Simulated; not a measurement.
# NbIr: strain energy, fitted

NbIr, P4/mmm, a = 2.874 Å, c = 3.890 Å. The structure is a COD entry; whether it is the stable form wasn't checked. The program: PBE, PAW, 420 eV, Γ-centred 14×14×12 mesh on 2 atoms, Gaussian smearing 0.10 eV; no spin polarisation. Series: biaxial strain in the a-b plane, c and atoms relaxed; x is the strain in per cent. y is the free energy over the unstrained cell, V0 = 16.060 Å³/atom.

| x (%) | y (meV/atom) |
| --- | --- |
| -6.0 | 146.95 |
| -4.0 | ? |
| -2.0 | 15.85 |
| 0.0 | 0.00 |
| 2.0 | 15.76 |
| 4.0 | 57.58 |
| 6.0 | 122.21 |

**Question.** Fit y = c2 x² + c3 x³ to the other rows, turn c2 into a modulus, and predict the missing energy.

**Answer.** Least squares on the rows shown. y = 3.7483 x² − 0.056366 x³. In eV per unit strain² c2 is 37.48; M is the biaxial modulus (E = M V0 ε²): 37.48 × 160.2 / (16.060) = 374 GPa. With a term in x⁴ added, the coefficient of x² becomes 3.919, 5 % more, which shows how far this figure hangs on the form. At x = -4.0 the fit asked for gives 63.58 meV/atom. The run gave 61.85 meV/atom, so the fit is 1.73 meV/atom too high, 1.2 % of the span of the series, against an rms of 0.83 meV/atom on the fitted rows. With a term in x⁴ added, a fit to the same known rows predicts 65.08 meV/atom, further off still.

Spin–orbit coupling is left out, which can shift energies with elements as heavy as these.

Wall-clock times with 2 atoms in the input, where recorded: PBE single point, 9.4 s; PBE cell relaxation (6 runs), 45 to 56 s each. They ran on one thread (processor not recorded). Launch command of the longest: `dft run input.yaml --threads 1 --pin off --max-ram 1331MiB --backend cpu --events-out ev --progress --plain --runs-dir out`. Each time covers all that its run computed. The program was a development build.
